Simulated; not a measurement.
Runs of the program on Ti2Ag. The structure is tetragonal, space group I4/mmm (No. 139). The conventional cell has a = 2.945 Å, b = 2.945 Å, c = 11.824 Å, α = 90.00°, β = 90.00°, γ = 90.00°. Ag (site symmetry 4/mmm) has 8 Ti at 2.91 Å and 4 Ag at 2.95 Å as nearest neighbours. Ti (site symmetry 4mm) has 8 Ti at 2.79 to 2.95 Å and 4 Ag at 2.91 Å as nearest neighbours. The cell comes from a database or a generator and needn't be the stable form of this composition.

```tsv
task	level	potentials or basis	spin	k mesh	cutoff (eV)	basis error allowed	pressure (GPa)	largest force (eV/Å)
band structure	PBEsol	all-electron LAPW, scalar-relativistic	off	13 × 13 × 13	218	0.002 eV/atom	-3.4	-
band structure	PBEsol	all-electron LAPW, scalar-relativistic	off	10 × 10 × 10	218	0.002 eV/atom	-3.5	0.03
single point	PBEsol	all-electron LAPW, scalar-relativistic	off	13 × 13 × 13	236	0.001 eV/atom	-3.4	-
band structure	LDA	all-electron LAPW, scalar-relativistic	off	13 × 13 × 13	218	0.002 eV/atom	-7.7	0.03
band structure	PBEsol	all-electron LAPW, relativistic spinors	SOC, no magnetisation	10 × 10 × 10	221	0.002 eV/atom	-3.5	(a)
```

Alike in all rows: cell as given; smearing fermi-dirac 0.05 eV.

Question: Fill in the values left out.

Answer: (a) 0.02.

Caveats: the k mesh is thin for a metal, which can move the energy by tens of meV per atom (some runs).

Not every run made on this cell is shown here.

Wall time of the runs with 3 atoms in the input: LDA band structure, 30 s; PBEsol band structure (2 runs), 30 to 33 s each; PBEsol single point, 40 s; PBEsol band structure with spin-orbit coupling, 3.7 min. They ran on 2 threads of various Arm Neoverse and Intel Xeon processors. Each time covers all that its run computed. The hosts were shared, so the times are rough. The program was a development build.
